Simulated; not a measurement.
# BiRh (P6_3/mmc): notebook

The runs below take BiRh through band structure, with PBEsol.

All numbers are computed with an electronic-structure code; they aren't measurements. Logs are shortened: lines on timing, memory, paths and dates and some standing lists are left out, and cuts for length are marked.

**1. The crystal as given**

Symmetry: P6_3/mmc, No. 194, hexagonal system. Conventional cell: a = 4.094 Å, b = 4.094 Å, c = 5.436 Å, α = 90.00°, β = 90.00°, γ = 120.00°. Bi (site symmetry -6m2) is surrounded by 6 Rh at 2.73 Å. Rh (site symmetry -3m) is surrounded by 2 Rh at 2.72 Å and 6 Bi at 2.73 Å.

**2. Band structure, PBEsol, 19.73 Å³/atom**

Input file input.yaml:

```yaml
crystal:
  lattice:
    - [4.094, 0.0, 0.0]
    - [-2.047, 3.5455080031, 0.0]
    - [0.0, 0.0, 5.43648]
  atoms:
    - { symbol: Bi, position: [0.6666666667, 0.3333333333, 0.75] }
    - { symbol: Bi, position: [0.3333333333, 0.6666666667, 0.25] }
    - { symbol: Rh, position: [0.0, 0.0, 0.5] }
    - { symbol: Rh, position: [0.0, 0.0, 0.0] }
hamiltonian:
  xc: pbesol
  pseudopotentials: { kind: paw }
kpoints:
  mp_grid: { grid: [6, 6, 4] }
  band_path:
    path:
      - [[0.0, 0.0, 0.0], [0.5, 0.0, 0.0], [0.3333333333, 0.3333333333, 0.0], [0.0, 0.0, 0.0], [0.0, 0.0, 0.5], [0.5, 0.0, 0.5], [0.3333333333, 0.3333333333, 0.5], [0.0, 0.0, 0.5]]
      - [[0.5, 0.0, 0.5], [0.5, 0.0, 0.0]]
      - [[0.3333333333, 0.3333333333, 0.0], [0.3333333333, 0.3333333333, 0.5]]
    npoints: 14
scf:
  occupations: { method: fermi_dirac, width: 0.05 }
  n_extra_bands: 10
output:
  forces: true
  stress: true
  eigenvalues: true
  fatbands: true
  write_density: true
  write_potential: true
  elf: true
  volumetric_format: npy
```

Potentials or basis: built-in PAW.

Run with:

```console
$ dft run input.yaml --threads 2 --pin off --max-ram 5632MiB --backend cpu --events-out ev --progress --plain --runs-dir out
```

The log of the run:

```text
Warning: RAYON_NUM_THREADS=2 ignored (pool sized by the plan → 2); use --threads N
scf.n_extra_bands = 10 over 32 filled bands (N_el = 64.0): the run solves 42 bands
Engine: dft, aarch64-unknown-linux-gnu
Pseudopotentials: kind: paw
Pseudopotential: Bi, paw, valence charge 15, recommended cutoff 420 eV (normal), Bi.paw
Pseudopotential: Rh, paw, valence charge 17, recommended cutoff 420 eV (normal), Rh.paw
Functional definition: PBEsol
  exchange = pbesol_x
  correlation = pbesol_c
Crystal: 4 atoms, lattice volume = 78.912 Å³
Basis set: ecut = 420 eV, 1555 PW (Γ), exchange–correlation on 60×60×80 points (8 copies of the dense FFT grid, shifted against one another)
Bands: 42, of which v1, the nominal top of the filled ones, is band 32 counted from 1 (31 counted from 0)
Symmetry: 24 space group operations
Space group: P63/mmc (ITA 194), of the structure as read, at distance tolerance 4.3e-5 Å
k-points: 21 of 144
Non-local potential: Bi, projectors of the file, l = 0: 2, l = 1: 2, l = 2: 2, l = 3: 2
Non-local potential: Rh, projectors of the file, l = 0: 3, l = 1: 2, l = 2: 2, l = 3: 1
PAW form: soft (Blöchl's): semilocal exchange-correlation on the pseudo side does not see the compensation charge
PAW frozen core: Bi, regenerated for the run's functional, and the local potential with it (the file was generated under x = pbe(κ = 0.804, μ = 0.2195149727645171), c = pbe(β = 0.06672455060314922))
PAW frozen core: Rh, regenerated for the run's functional, and the local potential with it (the file was generated under x = pbe(κ = 0.804, μ = 0.2195149727645171), c = pbe(β = 0.06672455060314922))
PAW one-centre angular grid: Bi, 590 points (default); XC on 64 Gauss nodes
PAW one-centre angular grid: Rh, 590 points (default); XC on 64 Gauss nodes
Initial density: superposition of atomic densities (neutral atoms: chi_scale 0, normalization atom), corrected by the library's trained network
Initial wavefunctions: pseudopotential atomic-orbital guess
Functional: x = pbesol(κ = 0.804, μ = 0.12345679012345678), c = pbesol(β = 0.046)
SCF iter   1: F=—  HF=-37162.067544 eV  |F-HF|=—  |Δ(HF+E_count)|=         —  Δρ=6.85e-3  dr2=4.25e-2  ethr=1.77e-3  ⟨swp⟩=6.4  Hψ=3619  notcnv=0  defer=19
preconditioner: auto → Kerker (q_TF=auto, 2.635 Å⁻¹)  [metal: Δε(μ)=0.040 eV  Ē_g=17.595 eV  σ=0.050 eV  W_gap=0.20  n_scr=22 (ndim 8)  ℏωp=29.0 eV  f_vac=0.006  D(μ)=2.53/eV (n_scr^D=22)]
SCF iter   2: F=—  HF=-37162.061634 eV  |F-HF|=—  |Δ(HF+E_count)|=   5.91e-3  Δρ=3.15e-3  dr2=1.03e-2  ethr=6.64e-5  ⟨swp⟩=1.7  Hψ=1100  notcnv=0  defer=52
SCF iter   3: F=—  HF=-37162.059854 eV  |F-HF|=—  |Δ(HF+E_count)|=   1.78e-3  Δρ=5.25e-4  dr2=2.76e-4  ethr=1.61e-5  ⟨swp⟩=2.0  Hψ=989  notcnv=0  defer=52
SCF iter   4: F=—  HF=-37162.059814 eV  |F-HF|=—  |Δ(HF+E_count)|=   4.03e-5  Δρ=1.42e-4  dr2=3.54e-5  ethr=4.31e-7  ⟨swp⟩=2.5  Hψ=1386  notcnv=0  defer=52
SCF iter   5: F=—  HF=-37162.059796 eV  |F-HF|=—  |Δ(HF+E_count)|=   1.75e-5  Δρ=4.94e-5  dr2=1.80e-6  ethr=5.53e-8  ⟨swp⟩=2.0  Hψ=996  notcnv=0  defer=52
SCF iter   6: F=—  HF=-37162.059796 eV  |F-HF|=—  |Δ(HF+E_count)|=   3.09e-7  Δρ=1.20e-5  dr2=1.39e-7  ethr=2.81e-9  ⟨swp⟩=2.3  Hψ=1087  notcnv=0  defer=52
SCF iter   7: F=-37162.059796 eV  HF=-37162.059796 eV  |F-HF|=5.45e-9  |Δ(HF+E_count)|=   4.73e-8  Δρ=3.50e-6  dr2=1.36e-8  ethr=1.56e-10  ⟨swp⟩=14.0  Hψ=6343  notcnv=0
SCF 1 converged in 7 iterations: F = -37162.059796 eV  dr2 = 1.36e-8
NSCF: frozen V_eff on 129 k-points
SCF converged after 7 iterations
Free energy (F): -37162.059796 eV
Harris-Foulkes:  -37162.059796 eV  (|F-HF|=5.45e-9)
Internal energy: -37162.039892 eV  (E = F + TS)
E sigma→0 (E₀):  -37162.049844 eV
Entropy (-TS):   -0.019905 eV (-4.976 meV/atom)
Fermi energy:    17.211646 eV
--- Per-component energies (eV) ---
  E_band       = -338.069342
  E_kinetic    = 1767.549534
  E_local      = -6626.462609  (includes V_loc(G=0)·N_el)
  E_nonlocal   = 1846.485824
  E_hartree    = 2325.914025
  E_xc         = -743.205865
  E_vxc        = -846.808353  (∫ρ·V_xc dr)
  E_paw        = -28075.930899  (= ΣΔE_a)
  E_vpaw       = -1130.658886  (= ΣTr[D̂ρ^β])
  E_aug_tail   = 0.000728  (compensation charges beyond the density's cutoff)
  E_ewald      = -7657.122532
  E_core_change = 0.731904  (= ΣΔE_core)
  E_smearing   = -0.019905  (= −TS)
  E_closure    = 0.000000  (closes the sum)
  Σ components = -37162.059796   (vs F -37162.059796, Δ=0.00e0)
--- Forces (eV/Å), atoms counted from 1 ---
  atom   1  Bi    -0.00000000     0.00000000     0.00000000
  atom   2  Bi    -0.00000000    -0.00000000     0.00000000
  atom   3  Rh    -0.00000000     0.00000000     0.00000000
  atom   4  Rh    -0.00000000     0.00000000    -0.00000000
  max |Σ_I F_I| component: 3.70e-17 eV/Å
--- Stress (GPa, compression-positive) ---
        5.269988       0.000000       0.000000
       -0.000000       5.269988       0.000000
        0.000000       0.000000      10.242261
  P = ⅓ Tr σ = 6.9274 GPa (69.274 kbar)
--- Band table (eV; the first three rows and the last of 21) ---
  k-point 0: bands = ["-60.8875", "-60.8529", "-29.0832", "-28.8654", "-28.8654", "-28.8263", "-28.8263", "-28.7137", "-5.7840", "-5.7840", "-5.7156", "-5.7006", "-5.7006", "-5.6909", "-5.6763", "-5.6763", "-5.6492", "-5.6492", "3.6451", "6.9837", "11.1476", "12.3761", "12.3761", "12.9793", "14.1365", "14.1365", "15.0385", "15.0385", "16.2711", "16.2711", "18.3877", "18.3877", "18.9302", "20.2883", "20.7305", "21.7266", "21.7266", "22.5831", "23.8853", "23.8853", "26.0537", "26.4164"]
  k-point 1: bands = ["-60.8824", "-60.8580", "-29.0300", "-28.8597", "-28.8597", "-28.8321", "-28.8321", "-28.7688", "-5.7692", "-5.7692", "-5.7112", "-5.7076", "-5.7076", "-5.6938", "-5.6752", "-5.6752", "-5.6586", "-5.6586", "3.9551", "6.1299", "12.3049", "12.6613", "12.6613", "13.3579", "14.3518", "14.3518", "14.4941", "14.4941", "15.6991", "15.6991", "17.7607", "18.7796", "19.3033", "19.3033", "21.3076", "21.4787", "21.4787", "24.0260", "24.0903", "24.0903", "25.5081", "25.6248"]
  k-point 2: bands = ["-60.8702", "-60.8702", "-28.9004", "-28.9004", "-28.8459", "-28.8459", "-28.8459", "-28.8459", "-5.7349", "-5.7349", "-5.7349", "-5.7349", "-5.7018", "-5.7018", "-5.6707", "-5.6707", "-5.6707", "-5.6707", "4.8448", "4.8448", "13.4548", "13.4548", "13.4548", "13.4548", "13.7756", "13.7756", "14.9315", "14.9315", "14.9315", "14.9315", "16.9537", "16.9537", "20.6381", "20.6381", "20.6381", "20.6381", "23.0678", "23.0678", "24.6928", "24.6928", "24.6928", "24.6928"]
  k-point 20: bands = ["-60.8701", "-60.8701", "-28.8997", "-28.8997", "-28.8500", "-28.8500", "-28.8481", "-28.8481", "-5.7494", "-5.7494", "-5.7232", "-5.7232", "-5.6741", "-5.6741", "-5.6658", "-5.6658", "-5.6523", "-5.6523", "5.9354", "5.9354", "11.8752", "11.8752", "13.0311", "13.0311", "13.8138", "13.8138", "14.9307", "14.9307", "15.0027", "15.0027", "16.1227", "16.1227", "16.4848", "16.4848", "22.4920", "22.4920", "24.2955", "24.2955", "25.5547", "25.5547", "26.8574", "26.8574"]
```

It took 13 s on 2 threads of Arm Neoverse V1, shared host; peak memory 0.48 GiB.

What came out:

```yaml
Free_energy: -37162.0598 eV
Pressure: 6.9 GPa
Band_gap_on_the_k_mesh: none (metal or under the smearing width)
```

Caveat: spin-orbit coupling is left out, which moves the levels of the heavy elements; the PAW data sets come from PBE, with cores solved anew for the run's functional, which leaves a small shift of forces and pressure.

**3. Band structure, PBEsol, 20.14 Å³/atom**

input.yaml, as its differences from that of step 2:

```diff
@@ -4,3 +4,3 @@
     - [-2.047, 3.5455080031, 0.0]
-    - [0.0, 0.0, 5.43648]
+    - [0.0, 0.0, 5.54974]
   atoms:
@@ -28,6 +28,2 @@
   eigenvalues: true
-  fatbands: true
-  write_density: true
-  write_potential: true
-  elf: true
-  volumetric_format: npy
+  fatbands: false
```

Potentials or basis: built-in PAW.

Run with:

```console
$ dft run input.yaml --threads 2 --pin off --max-ram 5632MiB --backend cpu --events-out ev --progress --plain --runs-dir out
```

It took 8.6 s on 2 threads of Arm Neoverse V1, shared host; peak memory 0.46 GiB.

It converged, with:

| Property | Result |
| --- | --- |
| Free energy | -37162.1344 eV |
| Pressure | 3.4 GPa |
| Band gap on the k mesh | none (metal or under the smearing width) |

Caveat: spin-orbit coupling is left out, which moves the levels of the heavy elements; the PAW data sets come from PBE, with cores solved anew for the run's functional, which leaves a small shift of forces and pressure.
